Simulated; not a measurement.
YMnO3: the effect of starting spin order

The system is YMnO3.

```
Y Mn O
1.0
     3.63011    0.00000    0.00000
    -1.81506    3.14377    0.00000
     0.00000    0.00000   11.35350
Y Mn O
2 2 6
Direct
  0.00000 0.00000 0.50000
  0.00000 0.00000 0.00000
  0.66667 0.33333 0.75000
  0.33333 0.66667 0.25000
  0.66667 0.33333 0.91293
  0.33333 0.66667 0.41293
  0.66667 0.33333 0.58707
  0.33333 0.66667 0.08707
  0.00000 0.00000 0.75000
  0.00000 0.00000 0.25000
```

Measurements of this composition are mostly on another form, of space group No. 185.

Alike in all runs:

| Quantity | Value |
| --- | --- |
| Program | unnamed code |
| Task | single point |
| Functional | PBEsol |
| Potentials or basis | built-in PAW |
| Cutoff | 420 eV (not typed: the program's choice for these potentials) |
| k mesh | 8 × 8 × 3 |
| Occupations | fermi-dirac, width 0.05 eV |

| starting spin order | spin | starting moments | energy over the lowest run (meV/atom) | final net moment (μB) | final largest site moment (μB) |
| --- | --- | --- | --- | --- | --- |
| spin off | no spin polarisation | - | ? | ? | ? |
| fm | collinear spin, ferromagnetic start | [0.0, 0.0, 4.0, 4.0, 0.0, 0.0, 0.0, 0.0, 0.0, 0.0] μB | 0.3 | 8.00 | 3.11 |
| afm | collinear spin, antiferromagnetic start | [0.0, 0.0, 4.0, -4.0, 0.0, 0.0, 0.0, 0.0, 0.0, 0.0] μB | 0.0 | 0.00 | 3.11 |
| ferri | collinear spin, ferrimagnetic start | [0.0, 0.0, 4.0, -2.0, 0.0, 0.0, 0.0, 0.0, 0.0, 0.0] μB | 0.0 | 0.00 | 3.11 |
| random | collinear spin, random start | [0.0, 0.0, 3.19, 4.34, 0.0, 0.0, 0.0, 0.0, 0.0, 0.0] μB | 0.0 | 0.00 | 3.11 |
| ferromagnetic start, larger moments | collinear spin, ferromagnetic start | [0.0, 0.0, 5.5, 5.5, 0.0, 0.0, 0.0, 0.0, 0.0, 0.0] μB | 0.3 | 8.00 | 3.11 |

Task: What does the run with starting spin order spin off give?

Result: Energy over the lowest run 410.2 meV/atom; final net moment 0.00 μB; final largest site moment 0.00 μB.

Caveats: the starting moments weren't kept (some runs).

Time and hardware: 6 timed runs behind this (PBEsol single point; inputs of 10 atoms) took 3.4 to 21 s of wall time each (median 11 s), on 4 threads of Arm Neoverse V2. Launch command: `dft run input.yaml --threads 4 --pin off --max-ram 11264MiB --backend cpu --events-out ev --progress --plain --runs-dir out`. The hosts were shared, and the program was a development build.
